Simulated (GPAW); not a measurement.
A run of GPAW 26.7.0 is set up as follows.

run.py

```python
from ase import Atoms
from ase.dft.bandgap import bandgap
from ase.io import write
from ase.units import GPa
from gpaw import GPAW, PW

atoms = Atoms(['Zr', 'O', 'O'],
              cell=[[0.0, 2.5450727058, 2.5450727058],
                    [2.5450727058, 0.0, 2.5450727058],
                    [2.5450727058, 2.5450727058, 0.0]],
              scaled_positions=[[0.0, 0.0, 0.0],
                                [0.75, 0.75, 0.75],
                                [0.25, 0.25, 0.25]],
              pbc=True)

calc = GPAW(mode=PW(800),
            xc='MGGA_X_R2SCAN+MGGA_C_R2SCAN',
            kpts={'size': (9, 9, 9), 'gamma': True},
            occupations={'name': 'fermi-dirac', 'width': 0.05},
            nbands=24,
            convergence={'density': 1e-05, 'energy': 1e-05},
            maxiter=150,
            txt='gpaw.txt')
atoms.calc = calc
energy = atoms.get_potential_energy()
forces = atoms.get_forces()
stress = atoms.get_stress()
calc.write('gs.gpw')
write('result.traj', atoms)
print(f'Energy: {energy:.6f} eV')
print('Forces (eV/A):')
print(forces.round(4))
print('Stress (GPa):', (stress / GPa).round(3))
print('Fermi level:', round(calc.get_fermi_level(), 4), 'eV')
print(f'Gap: {bandgap(calc)[0]:.4f} eV, direct: {bandgap(calc, direct=True)[0]:.4f} eV')

path = atoms.cell.bandpath('GXWKGLUWLK,UX', npoints=80, eps=1e-4)
bs_calc = calc.fixed_density(kpts=path, symmetry='off', nbands=35,
                             convergence={'bands': 'CBM+6.0', 'eigenstates': 1e-6}, txt='bands.txt')
bs = bs_calc.band_structure()
bs.write('bs.json')
print(f'Gap on the path: {bandgap(bs_calc)[0]:.4f} eV')
```

Potentials or basis: GPAW PAW data sets (gpaw-data 1.2.1), pw.

The run is started by

```bash
$ OMP_NUM_THREADS=1 python run.py
```

(1) What does it give for the band gap on the k mesh?

(2) What does it give for the pressure?

(3) Predict the band gap along the path.

Results:

(1) 3.95 eV, indirect (least direct gap 4.44 eV).

(2) -1.5 GPa.

(3) 3.89 eV, indirect (least direct gap 4.29 eV).

Caveat: the PAW data sets were made with another functional, which shifts forces and pressure a little.

Time and hardware: the r2SCAN band structure behind this (3 atoms in its input) took 2.8 min (wall time) on one thread of Arm Neoverse V2. The host was shared with other jobs, which can slow a run.
